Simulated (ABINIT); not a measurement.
# MnPd (Pm-3m) in ABINIT: reference runs

Aim: a first look at MnPd with PBE, on the cell as given.

All numbers are computed with ABINIT 10.8.3 (patched build); they aren't measurements. Logs are shortened: lines on timing, memory, paths and dates and some standing lists are left out, and cuts for length are marked. The log counts tension as positive stress, the text compression.

### Step 1. The structure

The structure is cubic, space group Pm-3m (No. 221). Conventional cell: a = 3.110 Å, b = 3.110 Å, c = 3.110 Å, α = 90.00°, β = 90.00°, γ = 90.00°. Pd (site symmetry m-3m) is surrounded by 8 Mn at 2.69 Å. Mn (site symmetry m-3m) is surrounded by 8 Pd at 2.69 Å.

The cell comes from a database or a generator and needn't be the stable form of this composition.

### Step 2. Single point, PBE, collinear spin, ferromagnetic start

Input file run.abi:

```
pp_dirpath "./"
pseudos "Pd.GGA_PBE-JTH.xml, Mn.GGA_PBE-JTH.xml"

acell 3*1.0
rprim
     5.8772846145     0.0000000000     0.0000000000
     0.0000000000     5.8772846145     0.0000000000
     0.0000000000     0.0000000000     5.8772846145
ntypat 2
znucl 46 25
natom 2
typat 1 2
xred
     0.5000000000     0.5000000000     0.5000000000
     0.0000000000     0.0000000000     0.0000000000

ecut 26.0
pawecutdg 48.0

kptopt 1
ngkpt 9 9 9
nshiftk 1
shiftk 0.0 0.0 0.0

ixc 11

nband 22
occopt 3
tsmear 0.00183747

nsppol 2
spinat
     0.0000000000     0.0000000000     0.0000000000
     0.0000000000     0.0000000000     4.0000000000

nstep 100
tolvrs 1.0e-9

iomode 3
prtwf 0
prteig 0
prtebands 0
enunit 1
prtden 1
prtvha 1
prtvclmb 1
prtpot 1
```

Potentials or basis: JTH PAW PBE v2.0.

Started as:

```
$ abinit run.abi > log 2>&1
```

run.abo:

```text
.Version 10.8.3 of ABINIT
 Symmetries : space group Pm -3 m (#221); Bravais cP (primitive cubic)
================================================================================
 Values of the parameters that define the memory need of the present run
     intxc =       0    ionmov =       0      iscf =      17    lmnmax =      18
     lnmax =       6     mgfft =      30  mpssoang =       3    mqgrid =    3001
     natom =       2  nloc_mem =       2    nspden =       2   nspinor =       1
    nsppol =       2      nsym =      48    n1xccc =       1    ntypat =       2
    occopt =       3   xclevel =       2
       mpw =        1310          nfft =       27000          nkpt =          35
 PAW method is used; the additional fine FFT grid is defined by:
   mgfftf=        40    nfftf =     64000
================================================================================
================================================================================

--------------------------------------------------------------------------------
------------- Echo of variables that govern the present computation ------------
--------------------------------------------------------------------------------
 -outvars: echo values of preprocessed input variables --------
            acell      1.0000000000E+00  1.0000000000E+00  1.0000000000E+00 Bohr
              amu      1.06420000E+02  5.49380500E+01
             ecut      2.60000000E+01 Hartree
           enunit           1
              ixc          11
         kptrlatt        9    0    0      0    9    0      0    0    9
          kptrlen      5.28955615E+01
            natom           2
            nband          22
            ngfft          30      30      30
          ngfftdg          40      40      40
             nkpt          35
           nspden           2
           nsppol           2
            nstep         100
             nsym          48
           ntypat           2
           occopt           3
        pawecutdg      4.80000000E+01 Hartree
         pawxcdev           0
        prtebands           0
           prteig           0
           prtpot           1
         prtvclmb           1
           prtvha           1
            prtwf           0
            rprim      5.8772846145E+00  0.0000000000E+00  0.0000000000E+00
                       0.0000000000E+00  5.8772846145E+00  0.0000000000E+00
                       0.0000000000E+00  0.0000000000E+00  5.8772846145E+00
          spgroup         221
           spinat      0.0000000000E+00  0.0000000000E+00  0.0000000000E+00
                       0.0000000000E+00  0.0000000000E+00  4.0000000000E+00
           tolvrs      1.00000000E-09
           tsmear      1.83747000E-03 Hartree
            typat      1  2
           useylm           1
           xangst      1.5550625389E+00  1.5550625389E+00  1.5550625389E+00
                       0.0000000000E+00  0.0000000000E+00  0.0000000000E+00
            xcart      2.9386423072E+00  2.9386423072E+00  2.9386423072E+00
                       0.0000000000E+00  0.0000000000E+00  0.0000000000E+00
             xred      5.0000000000E-01  5.0000000000E-01  5.0000000000E-01
                       0.0000000000E+00  0.0000000000E+00  0.0000000000E+00
            znucl       46.00000   25.00000

================================================================================

 chkinp: Checking input parameters for consistency.

================================================================================
== DATASET  1 ==================================================================

--- !DatasetInfo
iteration_state: {dtset: 1, }
dimensions: {natom: 2, nkpt: 35, mband: 22, nsppol: 2, nspinor: 1, nspden: 2, mpw: 1310, }
cutoff_energies: {ecut:  26.0, pawecutdg:  48.0, }
electrons: {nelect:   3.30000000E+01, charge:   0.00000000E+00, occopt:   3.00000000E+00, tsmear:   1.83747000E-03, }
meta: {optdriver: 0, ionmov: 0, optcell: 0, iscf: 17, paral_kgb: 0, }
...

 Exchange-correlation functional for the present dataset will be:
  GGA: Perdew-Burke-Ernzerhof functional - ixc=11
  J.P.Perdew, K.Burke, M.Ernzerhof, PRL 77, 3865 (1996)

 Real(R)+Recip(G) space primitive vectors, cartesian coordinates (Bohr,Bohr^-1):
 R(1)=  5.8772846  0.0000000  0.0000000  G(1)=  0.1701466  0.0000000  0.0000000
 R(2)=  0.0000000  5.8772846  0.0000000  G(2)=  0.0000000  0.1701466  0.0000000
 R(3)=  0.0000000  0.0000000  5.8772846  G(3)=  0.0000000  0.0000000  0.1701466
 Unit cell volume ucvol=  2.0301595E+02 bohr^3
 Angles (23,13,12)=  9.00000000E+01  9.00000000E+01  9.00000000E+01 degrees

[... 79 lines left out ...]
comment   : Summary of ground state results
lattice_vectors:
- [  5.8772846,   0.0000000,   0.0000000, ]
- [  0.0000000,   5.8772846,   0.0000000, ]
- [  0.0000000,   0.0000000,   5.8772846, ]
lattice_lengths: [   5.87728,    5.87728,    5.87728, ]
lattice_angles: [ 90.000,  90.000,  90.000, ] # degrees, (23, 13, 12)
lattice_volume:   2.0301595E+02
convergence: {deltae: -2.245E-12, res2:  2.350E-10, residm:  1.575E-05, diffor: null, }
etotal    :  -2.33651840E+02
entropy   :   0.00000000E+00
fermie    :   3.62976665E-01
cartesian_stress_tensor: # hartree/bohr^3
- [ -4.19380807E-05,   0.00000000E+00,   0.00000000E+00, ]
- [  0.00000000E+00,  -4.19380807E-05,   0.00000000E+00, ]
- [  0.00000000E+00,   0.00000000E+00,  -4.19380807E-05, ]
pressure_GPa:   1.2339E+00
xred      :
- [  5.0000E-01,   5.0000E-01,   5.0000E-01, Pd]
- [  0.0000E+00,   0.0000E+00,   0.0000E+00, Mn]
cartesian_forces: # hartree/bohr
- [ -0.00000000E+00,  -0.00000000E+00,  -0.00000000E+00, ]
- [ -0.00000000E+00,  -0.00000000E+00,  -0.00000000E+00, ]
force_length_stats: {min:   0.00000000E+00, max:   0.00000000E+00, mean:   0.00000000E+00, }
...

 Integrated electronic and magnetization densities in atomic spheres:
 ------------------------------------------------------------------------------------------------------------
 Radius=ratsph(iatom), smearing ratsm=  0.0000. Diff(up-dn)=approximate z local magnetic moment.
    Atom    Radius    up_density   dn_density  Total(up+dn)  Diff(up-dn)
    1 Pd   2.51165     8.640972     8.310097     16.951069     0.330875
    2 Mn   2.11192     8.438974     4.637071     13.076045     3.801904
 ------------------------------------------------------------------------------------------------------------
  Sum:                17.079946    12.947168     30.027114     4.132779
 Total magnetization (from the atomic spheres):                4.132779
 Total magnetization (exact up - dn):                          4.359386

================================================================================

 ----iterations are completed or convergence reached----

 Mean square residual over all n,k,spin=   15.785E-09; max=  15.749E-06
 reduced coordinates (array xred) for    2 atoms
       0.500000000000      0.500000000000      0.500000000000
       0.000000000000      0.000000000000      0.000000000000
 rms dE/dt=  0.0000E+00; max dE/dt=  0.0000E+00; dE/dt below (all hartree)
    1       0.000000000000      0.000000000000      0.000000000000
    2       0.000000000000      0.000000000000      0.000000000000

 cartesian coordinates (angstrom) at end:
    1      1.55506253893714     1.55506253893714     1.55506253893714
    2      0.00000000000000     0.00000000000000     0.00000000000000

[... 7 lines left out ...]
    2     -0.00000000000000    -0.00000000000000    -0.00000000000000
 frms,max,avg= 0.0000000E+00 0.0000000E+00   0.000E+00  0.000E+00  0.000E+00 e/A
 length scales=  1.000000000000  1.000000000000  1.000000000000 bohr
              =  0.529177210544  0.529177210544  0.529177210544 angstroms
 Fermi (or HOMO) energy (eV) =   9.87710   Average Vxc (eV)= -11.94199
 Eigenvalues (   eV  ) for nkpt=  35  k points, SPIN UP:
 kpt#   1, nband= 22, wtk=  0.00137, kpt=  0.0000  0.0000  0.0000 (reduced coord)
 -75.05275  -71.41897  -40.77489  -40.77489  -40.77489  -40.11829  -40.11829  -40.11829
   1.78975    4.45085    4.45085    6.57950    6.57950    6.57950    8.03709    8.03709
   9.02265    9.02265    9.02265   17.45950   17.45950   17.45950
 prteigrs : prtvol=0 or 1, do not print more k-points.

 Eigenvalues (   eV  ) for nkpt=  35  k points, SPIN DOWN:
 kpt#   1, nband= 22, wtk=  0.00137, kpt=  0.0000  0.0000  0.0000 (reduced coord)
 -74.74872  -67.16726  -40.45231  -40.45231  -40.45231  -35.96620  -35.96620  -35.96620
   2.26148    5.22432    5.22432    7.42914    7.42914    7.42914   11.04957   11.04957
  12.09956   12.09956   12.09956   18.04997   18.04997   18.04997
 prteigrs : prtvol=0 or 1, do not print more k-points.

--- !EnergyTerms
iteration_state     : {dtset: 1, }
comment             : Components of total free energy in Hartree
kinetic             :  2.56616240679412E+01
hartree             :  3.78171575439147E+01
xc                  : -7.96746720535685E+00
Ewald energy        : -1.69357268757973E+02
psp_core            :  1.22525111709125E+01
local_psp           : -1.14105197888266E+02
PAW spherical_terms : -1.79525923570434E+01
internal            : -2.33651233425871E+02
'-kT*entropy'       : -6.12954476191765E-04
total_energy        : -2.33651846380347E+02
total_energy_eV     : -6.35799063894224E+03
...

--- !EnergyTermsDC
iteration_state     : {dtset: 1, }
comment             : '"Double-counting" decomposition of free energy'
band_energy         : -2.37244843585077E+01
Ewald energy        : -1.69357268757973E+02
psp_core            :  1.22525111709125E+01
xc_dc               : -3.60568666798886E+01
PAW spherical_terms : -1.67651183057904E+01
internal            : -2.33651226931247E+02
'-kT*entropy'       : -6.12954476191765E-04
total_energy_dc     : -2.33651839885724E+02
total_energy_dc_eV  : -6.35799046221454E+03
...

--- !EnergyTermsWithPAWCore
iteration_state     : {dtset: 1, }
comment             : 'Components of total free energy, including PAW core contributions'
Total energy        : -6.20467914616704E+03
Total energy DC     : -6.20467913967242E+03
Total energy (eV)   : -1.68837920778735E+05
Total energy DC (eV): -1.68837920602007E+05
...

 Cartesian components of stress tensor (hartree/bohr^3)
  sigma(1 1)= -4.19380807E-05  sigma(3 2)=  0.00000000E+00
  sigma(2 2)= -4.19380807E-05  sigma(3 1)=  0.00000000E+00
  sigma(3 3)= -4.19380807E-05  sigma(2 1)=  0.00000000E+00

-Cartesian components of stress tensor (GPa)         [Pressure=  1.2339E+00 GPa]
- sigma(1 1)= -1.23386093E+00  sigma(3 2)=  0.00000000E+00
- sigma(2 2)= -1.23386093E+00  sigma(3 1)=  0.00000000E+00
- sigma(3 3)= -1.23386093E+00  sigma(2 1)=  0.00000000E+00

== END DATASET(S) ==============================================================
================================================================================

 -outvars: echo values of variables after computation  --------
            acell      1.0000000000E+00  1.0000000000E+00  1.0000000000E+00 Bohr
           etotal     -2.3365183989E+02
            fcart     -0.0000000000E+00 -0.0000000000E+00 -0.0000000000E+00
                      -0.0000000000E+00 -0.0000000000E+00 -0.0000000000E+00
            rprim      5.8772846145E+00  0.0000000000E+00  0.0000000000E+00
                       0.0000000000E+00  5.8772846145E+00  0.0000000000E+00
                       0.0000000000E+00  0.0000000000E+00  5.8772846145E+00
           strten     -4.1938080684E-05 -4.1938080684E-05 -4.1938080684E-05
                       0.0000000000E+00  0.0000000000E+00  0.0000000000E+00
           xangst      1.5550625389E+00  1.5550625389E+00  1.5550625389E+00
                       0.0000000000E+00  0.0000000000E+00  0.0000000000E+00
             xred      5.0000000000E-01  5.0000000000E-01  5.0000000000E-01
                       0.0000000000E+00  0.0000000000E+00  0.0000000000E+00
 Calculation completed.
```

It took 2.1 min on 1 thread of Arm Neoverse V1, shared host; peak memory 0.19 GiB.

Results:

```yaml
Free_energy: -6357.9905 eV
Pressure: 1.2 GPa
Band_gap_on_the_k_mesh: none (metal or under the smearing width)
Net_moment: 4.36 μB per cell
Site_moments: Pd +0.33; Mn +3.80 μB
Valence_electrons_inside_the_program's_atomic_spheres: Pd 16.95; Mn 13.08
```
